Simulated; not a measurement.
**Cs2NaYF6 (database structure): how the settings move a single-point run**

How sensitive is a single-point run of Cs2NaYF6 (database structure) to its settings? A reference run comes first, then four runs with altered input.

The COD entry's cell or inner coordinates are ideal or old and differ from later refinements, so a difference from it is no clean test against experiment.

Method: reference: DFT PBE, plane waves, PAW, scalar-relativistic, no spin polarisation.

## (1) The structure to begin with

It takes space group Fm-3m (No. 225, cubic). The conventional cell has a = 9.046 Å, b = 9.046 Å, c = 9.046 Å, α = 90.00°, β = 90.00°, γ = 90.00°. F (site symmetry 4mm) has 1 Y at 2.26 Å and 1 Na at 2.26 Å and 4 Cs at 3.20 Å as nearest neighbours. Y (site symmetry m-3m) has 6 F at 2.26 Å as nearest neighbours. Cs (site symmetry -43m) is surrounded by 12 F at 3.20 Å. Around Na (site symmetry m-3m) lie 6 F at 2.26 Å.

As a file:

```
CELL_PARAMETERS angstrom
0.00000 4.52280 4.52280
4.52280 0.00000 4.52280
4.52280 4.52280 0.00000
ATOMIC_POSITIONS crystal
F 0.75000 0.25000 0.25000
F 0.25000 0.75000 0.25000
F 0.25000 0.75000 0.75000
F 0.75000 0.25000 0.75000
F 0.25000 0.25000 0.75000
F 0.75000 0.75000 0.25000
Y 0.00000 0.00000 0.00000
Cs 0.25000 0.25000 0.25000
Cs 0.75000 0.75000 0.75000
Na 0.50000 0.50000 0.50000
```

## (2) Baseline

The input, input.yaml:

```yaml
crystal:
  lattice:
    - [0.0, 4.522803, 4.522803]
    - [4.522803, 0.0, 4.522803]
    - [4.522803, 4.522803, 0.0]
  atoms:
    - { symbol: F, position: [0.75, 0.25, 0.25] }
    - { symbol: F, position: [0.25, 0.75, 0.25] }
    - { symbol: F, position: [0.25, 0.75, 0.75] }
    - { symbol: F, position: [0.75, 0.25, 0.75] }
    - { symbol: F, position: [0.25, 0.25, 0.75] }
    - { symbol: F, position: [0.75, 0.75, 0.25] }
    - { symbol: "Y", position: [0.0, 0.0, 0.0] }
    - { symbol: Cs, position: [0.25, 0.25, 0.25] }
    - { symbol: Cs, position: [0.75, 0.75, 0.75] }
    - { symbol: Na, position: [0.5, 0.5, 0.5] }
  symmetry: { tolerance: 0.0003 }
kpoints:
  mp_grid: { grid: [4, 4, 4], shift: [0, 0, 0] }
magnetization:
  spin_polarized: false
scf:
  occupations: { method: fermi_dirac }
hamiltonian:
  pseudopotentials: { kind: paw }
  xc: pbe
basis:
  ecutwfc: 420
output:
  forces: true
  stress: true
  eigenvalues: true
  write_density: true
  write_potential: true
  elf: true
  volumetric_format: npy
```

On the command line:

```console
$ dft run input.yaml --threads 1 --pin off --max-ram 2560MiB --backend cpu --events-out ev --progress --plain --runs-dir out
```

Standard output, cut to the lines that bear on the results:

```text
Warning: RAYON_NUM_THREADS=1 ignored (pool sized by the plan → 1); use --threads N
[...]
Pseudopotentials: kind: paw
Pseudopotential: F, paw, valence charge 7, recommended cutoff 420 eV (normal), F.paw
Pseudopotential: Y, paw, valence charge 11, recommended cutoff 420 eV (normal), Y.paw
Pseudopotential: Cs, paw, valence charge 9, recommended cutoff 420 eV (normal), Cs.paw
Pseudopotential: Na, paw, valence charge 9, recommended cutoff 420 eV (normal), Na.paw
Functional definition: PBE
[...]
Crystal: 10 atoms, lattice volume = 185.035 Å³
Basis set: ecut = 420 eV, 3695 PW (Γ), exchange–correlation on 90×90×90 points (8 copies of the dense FFT grid, shifted against one another)
Bands: 50, of which v1, the nominal top of the filled ones, is band 40 counted from 1 (39 counted from 0)
Symmetry: 48 space group operations
Space group: Fm-3m (ITA 225), of the structure as read, at distance tolerance 1.7e-3 Å
k-points: 8 of 64
[...]
SCF iter   1: F=—  HF=-21543.171310 eV  |F-HF|=—  |Δ(HF+E_count)|=         —  Δρ=3.70e-4  dr2=6.38e-5  ethr=1.77e-3  ⟨swp⟩=7.9  Hψ=1756  notcnv=0
[...]
SCF iter   6: F=-21543.172363 eV  HF=-21543.172363 eV  |F-HF|=1.75e-10  |Δ(HF+E_count)|=   1.65e-8  Δρ=7.94e-7  dr2=6.27e-10  ethr=7.63e-11  ⟨swp⟩=10.8  Hψ=2600  notcnv=0
[...]
SCF converged after 6 iterations
Free energy (F): -21543.172363 eV
[...]
E sigma→0 (E₀):  -21543.172363 eV
Fermi energy:    6.115908 eV
[...]
--- Forces (eV/Å), atoms counted from 1 ---
  atom   1  F     -1.09558646    -0.00000000    -0.00000000
  atom   2  F      0.00000000    -1.09558646     0.00000000
  atom   3  F      1.09558646     0.00000000     0.00000000
  atom   4  F     -0.00000000     1.09558646    -0.00000000
  atom   5  F     -0.00000000    -0.00000000    -1.09558646
  atom   6  F      0.00000000    -0.00000000     1.09558646
  atom   7  Y     -0.00000000     0.00000000    -0.00000000
  atom   8  Cs     0.00000000    -0.00000000    -0.00000000
[...]
--- Stress (GPa, compression-positive) ---
       -0.624196       0.000000      -0.000000
       -0.000000      -0.624196       0.000000
        0.000000       0.000000      -0.624196
  P = ⅓ Tr σ = -0.6242 GPa (-6.242 kbar)
--- Band table (eV; the first three rows and the last of 8) ---
[...]
```

Wall time 4.9 s (1 thread of Arm Neoverse V2, shared host); peak memory 0.44 GiB.

## (3) Changing settings: scf.algorithm density_mixing, xc revpbe, accuracy medium

Changes to input.yaml since step 2:

```diff
@@ -23,5 +23,6 @@
   occupations: { method: fermi_dirac }
+  algorithm: density_mixing
 hamiltonian:
   pseudopotentials: { kind: paw }
-  xc: pbe
+  xc: revpbe
 basis:
@@ -32,5 +33,2 @@
   eigenvalues: true
-  write_density: true
-  write_potential: true
-  elf: true
-  volumetric_format: npy
+accuracy: medium
```

On the command line:

```console
$ dft run input.yaml --threads 1 --pin off --max-ram 2560MiB --backend cpu --events-out ev --progress --plain --runs-dir out
```

Standard output, cut to the lines that bear on the results:

```text
Warning: RAYON_NUM_THREADS=1 ignored (pool sized by the plan → 1); use --threads N
[...]
Pseudopotentials: kind: paw
Pseudopotential: F, paw, valence charge 7, recommended cutoff 420 eV (normal), F.paw
Pseudopotential: Y, paw, valence charge 11, recommended cutoff 420 eV (normal), Y.paw
Pseudopotential: Cs, paw, valence charge 9, recommended cutoff 420 eV (normal), Cs.paw
Pseudopotential: Na, paw, valence charge 9, recommended cutoff 420 eV (normal), Na.paw
Functional definition: revPBE
[...]
Crystal: 10 atoms, lattice volume = 185.035 Å³
Basis set: ecut = 420 eV, 3695 PW (Γ), exchange–correlation on 90×90×90 points (8 copies of the dense FFT grid, shifted against one another)
Bands: 50, of which v1, the nominal top of the filled ones, is band 40 counted from 1 (39 counted from 0)
Symmetry: 48 space group operations
Space group: Fm-3m (ITA 225), of the structure as read, at distance tolerance 1.7e-3 Å
[...]
SCF iter   7: F=-21572.422285 eV  HF=-21572.422285 eV  |F-HF|=4.74e-8  |Δ(HF+E_count)|=   6.94e-7  Δρ=2.58e-6  dr2=1.09e-8  ethr=1.25e-10  ⟨swp⟩=9.4  Hψ=1725  notcnv=0
[...]
SCF converged after 7 iterations
Free energy (F): -21572.422285 eV
[...]
E sigma→0 (E₀):  -21572.422285 eV
Fermi energy:    6.331822 eV
[...]
--- Forces (eV/Å), atoms counted from 1 ---
  atom   1  F     -1.09127911    -0.00000000     0.00000000
  atom   2  F      0.00000000    -1.09127911    -0.00000000
  atom   3  F      1.09127911     0.00000000    -0.00000000
  atom   4  F     -0.00000000     1.09127911     0.00000000
  atom   5  F      0.00000000     0.00000000    -1.09127911
  atom   6  F      0.00000000    -0.00000000     1.09127911
  atom   7  Y     -0.00000000     0.00000000     0.00000000
  atom   8  Cs     0.00000000     0.00000000     0.00000000
[...]
--- Stress (GPa, compression-positive) ---
        1.698868       0.000000      -0.000000
        0.000000       1.698868       0.000000
       -0.000000       0.000000       1.698868
  P = ⅓ Tr σ = 1.6989 GPa (16.989 kbar)
--- Band table (eV; the first three rows and the last of 8) ---
[...]
```

It took 4 s on 1 thread of Arm Neoverse V2, shared host; peak memory 0.45 GiB.

Total energies don't compare across a change of functional; the pressure goes from -0.6 to 1.7 GPa and the gap on the mesh goes from 7.07 to 7.31 eV. At this fixed cell a higher pressure means that this functional prefers a larger volume than the reference.

## (4) Changing settings: dr2_threshold 1.0e-11, scf.algorithm density_mixing, ecutwfc 700 eV

Changes to input.yaml since step 2:

```diff
@@ -23,2 +23,4 @@
   occupations: { method: fermi_dirac }
+  convergence: { dr2_threshold: 1.0e-11 }
+  algorithm: density_mixing
 hamiltonian:
@@ -27,3 +29,3 @@
 basis:
-  ecutwfc: 420
+  ecutwfc: "700 eV"
 output:
```

On the command line:

```console
$ dft run input.yaml --threads 1 --pin off --max-ram 2560MiB --backend cpu --events-out ev --progress --plain --runs-dir out
```

Standard output, cut to the lines that bear on the results:

```text
Warning: RAYON_NUM_THREADS=1 ignored (pool sized by the plan → 1); use --threads N
[...]
Pseudopotentials: kind: paw
Pseudopotential: F, paw, valence charge 7, recommended cutoff 420 eV (normal), F.paw
Pseudopotential: Y, paw, valence charge 11, recommended cutoff 420 eV (normal), Y.paw
Pseudopotential: Cs, paw, valence charge 9, recommended cutoff 420 eV (normal), Cs.paw
Pseudopotential: Na, paw, valence charge 9, recommended cutoff 420 eV (normal), Na.paw
Functional definition: PBE
[...]
Crystal: 10 atoms, lattice volume = 185.035 Å³
Basis set: ecut = 700 eV, 7799 PW (Γ), exchange–correlation on 120×120×120 points (8 copies of the dense FFT grid, shifted against one another)
Bands: 50, of which v1, the nominal top of the filled ones, is band 40 counted from 1 (39 counted from 0)
Symmetry: 48 space group operations
Space group: Fm-3m (ITA 225), of the structure as read, at distance tolerance 1.7e-3 Å
[...]
SCF iter  10: F=-21543.205743 eV  HF=-21543.205743 eV  |F-HF|=3.64e-12  |Δ(HF+E_count)|=  3.64e-12  Δρ=1.27e-8  dr2=1.91e-13  ethr=1.00e-12  ⟨swp⟩=9.8  Hψ=1821  notcnv=0
[...]
SCF converged after 10 iterations
Free energy (F): -21543.205743 eV
[...]
E sigma→0 (E₀):  -21543.205743 eV
Fermi energy:    6.116238 eV
[...]
--- Forces (eV/Å), atoms counted from 1 ---
  atom   1  F     -1.09620413    -0.00000000    -0.00000000
  atom   2  F      0.00000000    -1.09620413    -0.00000000
  atom   3  F      1.09620413     0.00000000    -0.00000000
  atom   4  F     -0.00000000     1.09620413    -0.00000000
  atom   5  F      0.00000000     0.00000000    -1.09620413
  atom   6  F     -0.00000000     0.00000000     1.09620413
  atom   7  Y     -0.00000000     0.00000000    -0.00000000
  atom   8  Cs     0.00000000     0.00000000    -0.00000000
[...]
--- Stress (GPa, compression-positive) ---
       -0.626656      -0.000000      -0.000000
        0.000000      -0.626656      -0.000000
       -0.000000      -0.000000      -0.626656
  P = ⅓ Tr σ = -0.6267 GPa (-6.267 kbar)
--- Band table (eV; the first three rows and the last of 8) ---
[...]
```

It took 12 s on 1 thread of Arm Neoverse V2, shared host; peak memory 0.64 GiB.

Changing the convergence setting, solver and cutoff moves the energy by -3.3 meV/atom. More plane waves (700 against 420 eV) lower the energy, so the reference carries about that much basis error. Cost: 10 SCF cycles against 6, 12 s against 4.9 s.

## (5) Variant: n_extra_bands 16, eigensolver.kind davidson, ecutwfc 350 eV, basis.precision f64

Changes to input.yaml since step 2:

```diff
@@ -23,2 +23,4 @@
   occupations: { method: fermi_dirac }
+  n_extra_bands: 16
+  eigensolver: { kind: davidson }
 hamiltonian:
@@ -27,3 +29,4 @@
 basis:
-  ecutwfc: 420
+  ecutwfc: "350 eV"
+  precision: f64
 output:
@@ -32,5 +35 @@
   eigenvalues: true
-  write_density: true
-  write_potential: true
-  elf: true
-  volumetric_format: npy
```

On the command line:

```console
$ dft run input.yaml --threads 1 --pin off --max-ram 2560MiB --backend cpu --events-out ev --progress --plain --runs-dir out
```

Standard output, cut to the lines that bear on the results:

```text
Warning: basis.ecutwfc = 350 eV is below the records' recommended 420 eV, and the density's cutoff is lower with it unless basis.ecutrho_ratio is high enough to keep the records' density cutoff: compare with a run at a higher cutoff
Warning: RAYON_NUM_THREADS=1 ignored (pool sized by the plan → 1); use --threads N
scf.n_extra_bands = 16 over 40 filled bands (N_el = 80.0): the run solves 56 bands
[...]
Pseudopotentials: kind: paw
Pseudopotential: F, paw, valence charge 7, recommended cutoff 420 eV (normal), F.paw
Pseudopotential: Y, paw, valence charge 11, recommended cutoff 420 eV (normal), Y.paw
Pseudopotential: Cs, paw, valence charge 9, recommended cutoff 420 eV (normal), Cs.paw
Pseudopotential: Na, paw, valence charge 9, recommended cutoff 420 eV (normal), Na.paw
Functional definition: PBE
[...]
Crystal: 10 atoms, lattice volume = 185.035 Å³
Basis set: ecut = 350 eV, 2733 PW (Γ), exchange–correlation on 80×80×80 points (8 copies of the dense FFT grid, shifted against one another)
[...]
SCF iter   6: F=-21542.500789 eV  HF=-21542.500789 eV  |F-HF|=6.33e-9  |Δ(HF+E_count)|=   1.55e-7  Δρ=4.87e-6  dr2=1.99e-8  ethr=4.05e-10  ⟨swp⟩=3.0  Hψ=799  notcnv=0
[...]
SCF converged after 6 iterations
Free energy (F): -21542.500789 eV
[...]
E sigma→0 (E₀):  -21542.500789 eV
Fermi energy:    6.111453 eV
[...]
--- Forces (eV/Å), atoms counted from 1 ---
  atom   1  F     -1.10003932    -0.00000000    -0.00000000
  atom   2  F      0.00000000    -1.10003932     0.00000000
  atom   3  F      1.10003932     0.00000000    -0.00000000
  atom   4  F     -0.00000000     1.10003932    -0.00000000
  atom   5  F     -0.00000000     0.00000000    -1.10003932
  atom   6  F      0.00000000     0.00000000     1.10003932
  atom   7  Y     -0.00000000     0.00000000     0.00000000
  atom   8  Cs    -0.00000000    -0.00000000     0.00000000
[...]
--- Stress (GPa, compression-positive) ---
       -0.736176       0.000000       0.000000
       -0.000000      -0.736176      -0.000000
       -0.000000      -0.000000      -0.736176
  P = ⅓ Tr σ = -0.7362 GPa (-7.362 kbar)
--- Band table (eV; the first three rows and the last of 8) ---
[...]
```

It took 4.5 s on 1 thread of Arm Neoverse V2, shared host; peak memory 0.41 GiB.

Changing the band count, solver, cutoff and arithmetic precision moves the energy by +67.2 meV/atom. The lower cutoff gives the higher energy: the smaller basis describes the state less well. The log warns that the cutoff is under what these potentials recommend, so the shift is basis error. These settings are too coarse to quote as the system's properties.

## (6) A run with other settings

Changes to input.yaml since step 2:

```diff
@@ -18,3 +18,3 @@
 kpoints:
-  mp_grid: { grid: [4, 4, 4], shift: [0, 0, 0] }
+  mp_grid: { grid: [0, 4, 4], shift: [0, 0, 0] }
 magnetization:
@@ -23,2 +23,3 @@
   occupations: { method: fermi_dirac }
+  max_iter: 60
 hamiltonian:
@@ -32,5 +33 @@
   eigenvalues: true
-  write_density: true
-  write_potential: true
-  elf: true
-  volumetric_format: npy
```

On the command line:

```console
$ dft run input.yaml --threads 1 --pin off --max-ram 2560MiB --backend cpu --events-out ev --progress --plain --runs-dir out
```

Standard output:

```text
Error: invalid value for `kpoints.mp_grid.grid`: each dimension must be in 1..=255
```

Run time: 0.07 s. Hardware: 1 thread of Arm Neoverse V2, shared host; peak memory 0.1 GiB.

## (7) What went wrong

Nothing was computed: the input was turned down at the start. Its message: «invalid value for `kpoints.mp_grid.grid`: each dimension must be in 1..=255»

The suspect setting: kpoints.mp_grid.grid is [0, 4, 4]. The mesh can't be built from what was typed.

Fix: set kpoints.mp_grid.grid to [4, 4, 4].

## (8) Side by side

```csv
run,ending,energy change,pressure (GPa),gap (eV),force (eV/Å),cycles,time
reference,converged,0,-0.6,7.07,1.10,6,4.9 s
"1: scf.algorithm density_mixing, xc revpbe, accuracy medium",converged,not comparable,1.7,7.31,1.09,7,4 s
"2: dr2_threshold 1.0e-11, scf.algorithm density_mixing, ecutwfc 700 eV",converged,-3.3 meV/atom,-0.6,7.07,1.10,10,12 s
"3: n_extra_bands 16, eigensolver.kind davidson, ecutwfc 350 eV, basis.precision f64",converged,+67.2 meV/atom,-0.7,7.07,1.10,6,4.5 s
"4: mp_grid.grid [0, 4, 4]",refused,-,-,-,-,-,0.07 s
```

Times don't compare one to one where runs were asked for different outputs or read a saved state (see the inputs); cycles may leave out searches for a lower state.

Residual by cycle in the longest SCF loop of each run; runs are numbered as in the table. The quantity is the density residual dr2, in eV.

```csv
cycle,reference,run 1,run 2,run 3
1,6.4e-5,0.0268,1.3e-4,0.0143
2,5.5e-5,0.00288,1.1e-4,0.00382
3,4.4e-6,9.8e-4,1.5e-5,4.4e-4
4,1.8e-6,2.2e-4,5.9e-6,5.8e-6
5,6.1e-8,1.4e-5,6.9e-7,3.2e-7
6,6.3e-10,2.8e-7,1.9e-8,2.0e-8
7,-,1.1e-8,2.8e-9,-
8,-,-,4.2e-10,-
9,-,-,2.4e-11,-
10,-,-,1.9e-13,-
```

What this shows: Of the converged runs whose energies compare with the reference's, «n_extra_bands 16, eigensolver.kind davidson, ecutwfc 350 eV, basis.precision f64» moves the energy most (+67.2 meV/atom) and «dr2_threshold 1.0e-11, scf.algorithm density_mixing, ecutwfc 700 eV» least (-3.3 meV/atom). Run 3 ran under the cutoff that the potentials recommend, as the log warns, so basis error is mixed into its values. The gap of the reference lacks spin-orbit coupling, though the cell holds Cs. 1 of the 4 altered inputs did not end normally.

These are semilocal Kohn-Sham gaps, which aren't the measured quantity. Such gaps usually fall short of the measured ones.
